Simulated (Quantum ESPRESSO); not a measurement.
HoAu in Quantum ESPRESSO: tuning diagonalization

The system is HoAu.

```
CELL_PARAMETERS angstrom
3.54100 0.00000 0.00000
0.00000 3.54100 0.00000
0.00000 0.00000 3.54100
ATOMIC_POSITIONS crystal
Au 0.00000 0.00000 0.00000
Ho 0.50000 0.50000 0.50000
```

| Item | Value |
| --- | --- |
| Program | Quantum ESPRESSO 7.5 |
| Task | single point |
| Functional | PBE |
| Potentials or basis | SSSP 1.3 efficiency PBE |
| Cutoff | 816 eV |
| Density cutoff | 5987 eV |
| k mesh | 8 × 8 × 8 |
| Occupations | fermi-dirac, width 0.136 eV |
| Spin | collinear spin, ferromagnetic start |
| Starting moments | [0.0, 4.0] μB |

These are the settings of the first run; the series varies diagonalization, with any setting tied to it.

Hardware: 8 MPI ranks on Arm Neoverse N1.

Task: The values tried are david, cg, paro, rmm-davidson, rmm-paro. Which gives the shortest run?

Result: Fastest here: david (58 s); slowest of those that converged: cg (140 s). These are single runs, one after another on one machine, so differences under about a fifth mean little.

```csv
diagonalization,energy less the last converged row (meV/atom),SCF cycles,wall time (s)
david,0.00,19,58
cg,0.00,34,140
paro,0.00,18,82
rmm-davidson,0.00,35,100
rmm-paro,0.00,25,91
```

Caveat: the magnetic or orbital state may not be the lowest; without U or exact exchange the f levels are misplaced, which can close gaps and shift moments and volumes. Spin-orbit coupling is left out, which matters for the levels of Au, Ho.
